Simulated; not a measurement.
# K₂Ca₂C₃O₉: 39K NMR of the central transition

Cell: a Materials Project structure (computed, not necessarily an observed phase).

```cif
data_K2Ca2C3O9
_symmetry_space_group_name_H-M 'R3:H'
_symmetry_Int_Tables_number 146
_cell_length_a 13.0108
_cell_length_b 13.0108
_cell_length_c 8.6157
_cell_angle_alpha 90.000
_cell_angle_beta 90.000
_cell_angle_gamma 120.000
loop_
_atom_site_label
_atom_site_type_symbol
_atom_site_symmetry_multiplicity
_atom_site_Wyckoff_symbol
_atom_site_fract_x
_atom_site_fract_y
_atom_site_fract_z
K1 K 3 a 0.0000 0.0000 0.1288
K2 K 9 b 0.8955 0.6463 0.5487
Ca5 Ca 9 b 0.7275 0.7906 0.7659
Ca8 Ca 3 a 0.0000 0.0000 0.5530
C9 C 9 b 0.8085 0.8058 0.3884
C10 C 9 b 0.2803 0.4738 0.5406
O15 O 9 b 0.1618 0.0961 0.7354
O16 O 9 b 0.5438 0.7452 0.6441
O17 O 9 b 0.5378 0.9085 0.5730
O18 O 9 b 0.9178 0.8376 0.3631
O19 O 9 b 0.7808 0.8528 0.5015
O20 O 9 b 0.7249 0.7284 0.2995
```

One atom of each set is listed; the run and its k-mesh use a cell of 32 atoms with edges of 8.04, 8.04, 8.04 Å.

Method: Kohn–Sham DFT, r2SCAN, plane waves and PAW, scalar-relativistic, 500 eV cutoff, Γ-centred 4×4×4 k-points, Fermi–Dirac smearing 0.02 eV.

39K has I = 3/2 and Q = 60.30 mb (Pyykkö 2018); at 16.4 T its Larmor frequency is ν₀ = 32.6 MHz. Only the quadrupole interaction is simulated: positions count from each site's isotropic chemical shift, and shift anisotropy, dipolar and J coupling are left out, though they dominate static lines narrower than about 10 kHz.

**Question.** What does the 39K spectrum (static powder) show for each site?

**Answer.** 

```
site                             first shell  C_Q (MHz)     η  P_Q (MHz)  δ_QIS (ppm)  breadth (kHz)
  K1                           6 O at 2.73 Å     -0.761  0.00      0.761        -13.6           2.31
  K2  7 O at 2.68–3.04 Å; also 1 C at 3.01 Å      -2.73  0.65       2.92         -200           47.4
```

δ_QIS = −(ν_Q²/30ν₀²)[I(I+1) − 3/4](1 + η²/3) × 10⁶ ppm with ν_Q = 3|C_Q|/[2I(2I−1)]; it falls as 1/B₀² in ppm, and the breadth as 1/B₀ in kHz.

An axis of threefold or higher order runs through K1, so V_zz lies along it and η is zero.

The largest force is 0.4 eV/Å, so the atoms aren't at the calculated equilibrium and relaxing them would move these values.

Time and hardware: the run behind this (32 atoms in its input) took 5.2 min on one thread of Arm Neoverse V1, with a peak memory of 1.7 GiB. Launch command: `dft run input.yaml --threads 1 --pin off --max-ram 2560MiB --backend cpu --events-out ev --progress --plain --runs-dir out`. The host was shared with other jobs. The program was a development build.
